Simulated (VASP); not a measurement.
Write the native input for VASP 6.6.1 that does the following.

| Item | Value |
| --- | --- |
| Task | electron localisation function |
| Functional | PBE |
| Potentials or basis | VASP PAW PBE potentials, release 64 (Cu, Cl) |
| Cutoff | 520 eV |
| k mesh | 8 × 8 × 4 |
| Occupations | gaussian, width 0.02 eV |
| Spin | no spin polarisation |
| Further INCAR settings | ALGO = Fast; EDIFF = 1e-06 |

The structure of CuCl lies in POSCAR:

```
CuCl
1.0
    3.9100000000      0.0000000000      0.0000000000
   -1.9550000000      3.3861593288      0.0000000000
    0.0000000000      0.0000000000      6.4200000000
Cu Cl
2 2
Direct
    0.6666666667      0.3333333333      0.5000000000
    0.3333333333      0.6666666667      0.0000000000
    0.6666666667      0.3333333333      0.8850000000
    0.3333333333      0.6666666667      0.3850000000
```

The input as run:

INCAR

```
PREC = Accurate
ENCUT = 520
EDIFF = 1E-6
ISMEAR = 0
SIGMA = 0.02
LREAL = False
LASPH = True
NELM = 80
ALGO = Fast
ISIF = 2
LWAVE = False
LCHARG = True
GGA = PE
LELF = True
```

KPOINTS

```
Automatic mesh
0
Gamma
  8 8 4
```

Potentials or basis: VASP PAW PBE potentials, release 64 (Cu, Cl).

Run with:

```bash
$ cat potpaw_PBE.64/Cu/POTCAR potpaw_PBE.64/Cl/POTCAR > POTCAR
$ mpirun -np 1 vasp_std > vasp.out
```

Results of the run:

| Quantity | Value |
| --- | --- |
| Pressure | -2.5 GPa |
| Largest force | 0.047 eV/Å |
| Band gap on the k mesh | 0.44 eV, direct |

Run time: 32 s on 1 thread of Intel(R) Xeon(R) 6975P-C (Granite Rapids), on a shared host, peak memory 0.22 GiB.
